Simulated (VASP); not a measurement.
A calculation with VASP 6.6.1 of HfS (native input, structure from a POSCAR):

The input INCAR:

```
ALGO = Fast
EDIFF = 1E-7
ENCUT = 550
GGA = PS
ISIF = 2
ISMEAR = 0
LASPH = T
LCHARG = F
LREAL = F
LWAVE = F
NELM = 100
PREC = Accurate
SIGMA = 0.1
```

Contents of KPOINTS:

```
k-points
0
Gamma
  9 9 8
```

Contents of POSCAR:

```
HfS
1.0
    3.3851959966      0.0000000000      0.0000000000
   -1.6925979983      2.9316657298      0.0000000000
    0.0000000000      0.0000000000      3.4292359600
Hf S
1 1
Cartesian
    0.0000000000      0.0000000000      0.0000000000
    1.6925979985      0.9772219098      1.7146179800
```

Potentials or basis: VASP PAW PBE potentials, release 64 (Hf_sv_GW, S_GW).

The run is started by

```sh
$ cat potpaw_PBE.64/Hf_sv_GW/POTCAR potpaw_PBE.64/S_GW/POTCAR > POTCAR
$ mpirun -np 1 vasp_std > vasp.out
```

The cell comes from a database or a generator and needn't be the stable form of this composition.

Problem. Write the same calculation in another form: ASE script, Cartesian positions.

Solution. As run:

The input run.py:

```python
from ase.calculators.vasp import Vasp
from ase.dft.bandgap import bandgap
from ase.io import read

atoms = read('HfS.xyz')
calc = Vasp(
    directory='calc',
    xc='pbesol',
    pp='PBE',
    setups='gw',
    prec='Accurate',
    encut=550,
    ediff=1e-06,
    ismear=0,
    sigma=0.1,
    lreal=False,
    lasph=True,
    nelm=80,
    algo='Fast',
    isif=2,
    lwave=False,
    lcharg=False,
    kpts=[9, 9, 8],
    gamma=True,
    nbands=16,
)
atoms.calc = calc

print('energy (eV):', atoms.get_potential_energy())
print('free energy (eV):', atoms.get_potential_energy(force_consistent=True))
print('forces (eV/A):')
print(atoms.get_forces())
print('stress (eV/A^3, Voigt):', atoms.get_stress())
print('Fermi level (eV):', calc.get_fermi_level())
gap, top, bottom = bandgap(calc)
print('band gap (eV):', gap, 'from (spin, k, band)', top, 'to', bottom)
```

HfS.xyz

```xyz
2
Lattice="3.3851959966 0.0000000000 0.0000000000 -1.6925979983 2.9316657298 0.0000000000 0.0000000000 0.0000000000 3.4292359600" Properties=species:S:1:pos:R:3 pbc="T T T"
Hf     0.0000000000      0.0000000000      0.0000000000
S      1.6925979985      0.9772219098      1.7146179800
```

Potentials or basis: VASP PAW PBE potentials, release 64 (Hf_sv_GW, S_GW).

Launch:

```bash
$ python run.py
```

Both were run:

|  | native input, structure from a POSCAR | ASE script, Cartesian positions |
| --- | --- | --- |
| Pressure | -3.4 GPa | -3.4 GPa |
| Band gap on the k mesh | none (metal or under the smearing width) | none (metal or under the smearing width) |

Keys that steer only the numerical path or the files written may differ.

Caveat: the PAW data sets were made with another functional, which shifts forces and pressure a little.

Run times: of two timed runs behind this (PBEsol single point; inputs of 2 atoms), the shorter took 28 s of wall time and the longer 32 s, on one MPI rank of AMD EPYC 9R45 (Zen 5). The hosts were shared, so the times are rough.
